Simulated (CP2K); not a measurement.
Runs of CP2K 2026.2 on HfTe2. Symmetry: P-3m1, No. 164, trigonal system. The conventional cell has a = 3.992 Å, b = 3.992 Å, c = 7.032 Å, α = 90.00°, β = 90.00°, γ = 120.00°. Around Hf (site symmetry -3m) lie 6 Te at 2.89 Å. Te (site symmetry 3m) is surrounded by 3 Hf at 2.89 Å. The cell is a database's computed one.

```csv
level,gap on the mesh (eV),pressure (GPa),largest force (eV/Å)
HLE16,none,-7.7,1.60
PBEsol,none,(b),0.18
LDA,none,-1.8,0.13
M06-L,none,0.6,(c)
AM05,none,(a),0.13
```

Alike in all rows: task atomic charges; potentials or basis POTENTIAL_UZH Hf GTH-PBE-q12, Te GTH-PBE-q6; TZVP-MOLOPT-PBE-GTH basis; no spin polarisation; cell as given; k mesh 8 × 8 × 4; smearing fermi-dirac 0.05 eV.

Fill in the values left out.

(a) -0.7; (b) -1.0; (c) 0.45.

Caveats: the potentials were made for another functional, which shifts forces and pressure; the basis of atomic orbitals isn't converged, which shifts pressures, moduli and gaps; this functional lacks dispersion, which binds the layers, so the pressure and a relaxed spacing across them are unreliable (some runs); the potentials were made for a functional far from this one (some runs).

A k mesh can miss the band edges, and the runs leave out spin-orbit coupling on Hf, Te.

A gap of «none» marks a metal or a gap under the smearing width.

Runs at the PBE level aren't shown here.

Run times: 5 timed runs behind this (inputs of 3 atoms) took 22 to 58 s of wall time each (median 24 s), on one thread of Arm Neoverse V2. Launch command: `OMP_NUM_THREADS=1 cp2k.psmp -i hfte2_charges.inp -o hfte2_charges.out`. The hosts were shared, so the times are rough.
